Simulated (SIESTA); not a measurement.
**GeS under changes of volume**

One of the cells (20.648 Å³/atom); the others are scaled copies at fixed shape and fractional positions:

```
Ge S
1.0
     1.93412   -5.52900    0.00000
     1.93412    5.52900    0.00000
     0.00000    0.00000    3.86175
Ge S
2 2
Direct
  0.13830 0.86170 0.25000
  0.86170 0.13830 0.75000
  0.35090 0.64910 0.25000
  0.64910 0.35090 0.75000
```

Measurements of this composition are mostly on another form, of space group No. 62.

- Program: SIESTA 5.4.2
- Functional: LDA
- Potentials or basis: PseudoDojo 0.4 standard (LDA files)
- Basis: DZP (energy shift 0.003 Ry; two zetas on semicore shells)
- Grid cutoff: 800 Ry
- Energy shift: 0.003 Ry
- k mesh: 7 × 7 × 7
- Occupations: fermi-dirac, width 0.05 eV
- Spin: no spin polarisation

```tsv
volume (Å³/atom)	energy over the lowest point (meV/atom)	pressure (GPa)	gap on the mesh (eV)	largest force (eV/Å)
19.409	?	?	?	?
19.822	0.24	0.8	0.53	0.696
20.235	0.00	-0.6	0.61	0.548
20.648	3.26	-1.9	0.68	0.410
21.061	9.70	-3.1	0.74	0.284
21.474	19.02	-4.1	0.81	0.166
21.887	30.96	-5.1	0.87	0.056
```

Q: What does the run at 19.409 Å³/atom give?

A: Energy over the lowest point 4.35 meV/atom; pressure 2.4 GPa; gap on the mesh 0.46 eV; largest force 0.870 eV/Å.

Worked out: A Birch-Murnaghan fit of order 3 (a polynomial in V^(-2/3)) to the other rows has its minimum at 20.05 Å³/atom with B0 = V·E''(V) = 69 GPa and B' = 3.7 at fixed shape and positions, which overstates the stiffness. It gives 4.34 meV/atom at 19.409 Å³/atom, against the run's 4.35, and -dE/dV = 2.4 GPa, against 2.4. A straight line through the other rows of the gap, of slope 3.4 eV per unit of ln V, extrapolates to 0.46 eV, against the run's 0.46.

Energies are extrapolated to zero smearing.

Caveats: an odd mesh through Γ misses points on the zone boundary, where band edges often lie; the basis of atomic orbitals isn't converged, which shifts pressures, moduli and gaps. Spin-orbit coupling on Ge is left out.

Run times: 6 of the runs behind this (LDA single point; inputs of 4 atoms) needed 2.2 to 2.7 min of wall time each (median 2.4 min), on one thread of Arm Neoverse V2. Launch command of the longest: `siesta < GeS.fdf > GeS.out 2>&1`. The hosts were shared with other jobs.
